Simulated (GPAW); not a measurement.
Crystal: CaF3.

```
Ca F
1.0
    -1.89941    1.89941    3.22268
     1.89941   -1.89941    3.22268
     1.89941    1.89941   -3.22268
Ca F
1 3
Cartesian
  0.0000 0.0000 0.0000
  0.0000 0.0000 3.2227
  1.8994 0.0000 1.6113
  0.0000 1.8994 1.6113
```

The cell comes from a database or a generator and needn't be the stable form of this composition.

Program: GPAW 26.7.0. Alike in all runs: no spin polarisation; cell as given; smearing fermi-dirac 0.05 eV.

Question: Order these runs on this cell by their pressure, lowest first.
A. level LDA; potentials or basis the program's PAW data sets (release 1.2.1) made for this functional, pw; k mesh 8 × 8 × 8; cutoff (eV) 600; maxiter 120; convergence default
B. level r2SCAN; potentials or basis GPAW PAW data sets (gpaw-data 1.2.1), pw; k mesh 7 × 7 × 7; cutoff (eV) 800; maxiter 150; band path GXYSGZS1NPY1Z,XP; band points 60
C. level PBEsol; potentials or basis PAW data sets generated in the run's folder for this functional, pw; k mesh 8 × 8 × 8; cutoff (eV) 600; maxiter 120; convergence default

Answer: A (-9.0 GPa), B (-5.1 GPa), C (-3.5 GPa).

Caveats: an odd number of electrons without spin polarisation forces a metal; a magnetic or distorted state may lie lower; the cutoff is short for stress and forces, so pressures can be off by a GPa or more (some runs); the PAW data sets were made with another functional, which shifts forces and pressure a little (some runs).

Not every run made on this cell is shown here.

Wall-clock times with 4 atoms in the input: LDA single point, 50 s on one thread of Arm Neoverse V2; PBEsol single point, 58 s on one thread of Arm Neoverse V2; r2SCAN band structure, 6.8 min on one thread of Arm Neoverse V1. Each time covers all that its run computed. The hosts were shared with other jobs.
